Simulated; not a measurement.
## ¹⁷O NMR of the central transition in NaTeH₆O₆F

Cell: a computed structure from the Materials Project (it need not be an observed phase).

Space group R3:H (No. 146); a = 6.1034, c = 13.4756 Å, γ = 120.00°.

| site | Wyckoff | site symmetry | x | y | z |
| --- | --- | --- | --- | --- | --- |
| Na | 3a | 3. | 0.0000 | 0.0000 | 0.6238 |
| Te | 3a | 3. | 0.0000 | 0.0000 | 0.9972 |
| H3 | 9b | 1 | 0.4591 | 0.4795 | 0.5244 |
| H6 | 9b | 1 | 0.7803 | 0.7415 | 0.4209 |
| O9 | 9b | 1 | 0.3503 | 0.4085 | 0.5849 |
| O12 | 9b | 1 | 0.6165 | 0.5702 | 0.4125 |
| F | 3a | 3. | 0.0000 | 0.0000 | 0.4439 |

One atom of each set is listed; the run and its k-mesh use a cell of 15 atoms with edges of 5.71, 5.71, 5.71 Å.

Method: Kohn–Sham DFT, PBE, plane waves and PAW, scalar-relativistic, 420 eV cutoff, Γ-centred 4×4×4 k-points, Fermi–Dirac smearing 0.02 eV.

¹⁷O has I = 5/2 and Q = -25.58 mb (Pyykkö 2018); at 28.2 T its Larmor frequency is ν₀ = 162.8 MHz. Only the quadrupole interaction is simulated: positions count from each site's isotropic chemical shift, and J coupling is left out, as are shift anisotropy and dipolar coupling, which fast spinning averages.

(1) What does the ¹⁷O spectrum (fast magic-angle spinning) show for each site?

Answers

(1) 

```csv
site,first shell,C_Q (MHz),η,P_Q (MHz),δ_QIS (ppm),breadth (kHz)
O9,"1 H at 1.00 Å, 1 Te at 1.95 Å, angle 113°; also 1 Na at 2.39 Å",7.83,0.91,8.84,-17.7,6.41
O12,"1 H at 1.03 Å, 1 Te at 1.96 Å; also 1 H at 1.72 Å, 1 Na at 2.66 Å",7.28,0.93,8.26,-15.4,5.58
```

δ_QIS = −(ν_Q²/30ν₀²)[I(I+1) − 3/4](1 + η²/3) × 10⁶ ppm with ν_Q = 3|C_Q|/[2I(2I−1)]; it falls as 1/B₀² in ppm, and the breadth as 1/B₀ in kHz.

Without spin–orbit coupling the gradients at and beside Te can be off by some per cent, at some sites by more.

Timing: the run behind this (15 atoms in its input) took 20 s of wall time on one thread of Arm Neoverse V1. The command was `dft run input.yaml --threads 1 --pin off --max-ram 2560MiB --backend cpu --events-out ev --progress --plain --runs-dir out`. The host was shared with other jobs. The program was a development build.
